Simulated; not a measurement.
Structure: a 6-atom cell of LaOF started from a crystallographic database, at its r2SCAN minimum. The symmetry is R-3m (No. 166, trigonal); conventional cell a = 4.050 Å, c = 20.215 Å, 15.95 Å³ an atom. Around La lie 4 O at 2.41–2.42 Å and 4 F at 2.58–2.60 Å; around O lie 4 La at 2.41–2.42 Å; around F lie 4 La at 2.58–2.60 Å.

```cif
data_structure
_symmetry_space_group_name_H-M 'R-3m:H'
_symmetry_Int_Tables_number 166
_cell_length_a 4.0495
_cell_length_b 4.0495
_cell_length_c 20.2146
_cell_angle_alpha 90.000
_cell_angle_beta 90.000
_cell_angle_gamma 120.000
_cell_volume 287.08
loop_
_atom_site_label
_atom_site_type_symbol
_atom_site_symmetry_multiplicity
_atom_site_Wyckoff_symbol
_atom_site_fract_x
_atom_site_fract_y
_atom_site_fract_z
_atom_site_occupancy
La1 La 6 c 0.00000 0.00000 0.25814 1
O1 O 6 c 0.33333 0.66667 0.04391 1
F1 F 6 c 0.00000 0.00000 0.12932 1
```

4 runs of a plane-wave code on this cell differ in the functional (and in the settings that go with it). Levels are in eV from each run's valence top; v1 is the last filled band, c1 the first empty one.

Run A, mean stress -0.6 GPa (compression positive):
```
point     v2     v1    c1    c2
    Γ  -1.31  -0.48  6.44  7.48
    T  -1.35  -0.68  6.89  7.47
   H₂  -0.98  -0.01  5.87  7.12
```

Run B, mean stress -6.7 GPa (compression positive):
```
point     v2     v1    c1    c2
    Γ  -1.20  -0.46  4.41  5.05
    T  -1.25  -0.69  4.65  5.11
   H₂  -0.91  -0.01  4.13  4.77
```

Run C, mean stress -0.6 GPa (compression positive):
```
point     v2     v1    c1    c2
    Γ  -1.32  -0.49  7.17  8.25
    T  -1.36  -0.69  7.63  8.24
   H₂  -0.99  -0.01  6.62  7.89
```

Run D, mean stress -0.8 GPa (compression positive):
```
point     v2     v1    c1    c2
    Γ  -1.34  -0.49  7.42  8.52
    T  -1.37  -0.70  7.90  8.51
   H₂  -1.00  -0.01  6.86  8.17
```

Q: Match the runs to LDA, HSE06, DDH-PBE0, PBE0.

A: A is HSE06, B is LDA, C is PBE0, D is DDH-PBE0. In order of the gap: LDA 4.11, HSE06 5.85, PBE0 6.60, DDH-PBE0 6.84 eV.

The values are computed, spin-unpolarised, and not measurements.

Spin-orbit coupling is left out.

The program warns that its thresholds are loose for a hybrid's stress.

Time and hardware: 8 timed runs behind this (inputs of 6 atoms) needed 4.7 to 73 s of wall time each (median 28 s), on 2 threads of AMD EPYC 7R13 (Zen 3), plus one NVIDIA H100 GPU for 4 of the runs. For example: LDA single point, 4.7 s on 2 threads; PBE band structure, 6.5 s on 2 threads; PBE relaxation, 24 s on 2 threads; r2SCAN relaxation, 31 s on 2 threads; HSE06 single point, 55 s on one NVIDIA H100 GPU, with 2 threads; PBE0 single point, 61 s on one NVIDIA H100 GPU, with 2 threads. Each time covers all that its run computed. The hosts were shared with other jobs. The program was a development build.
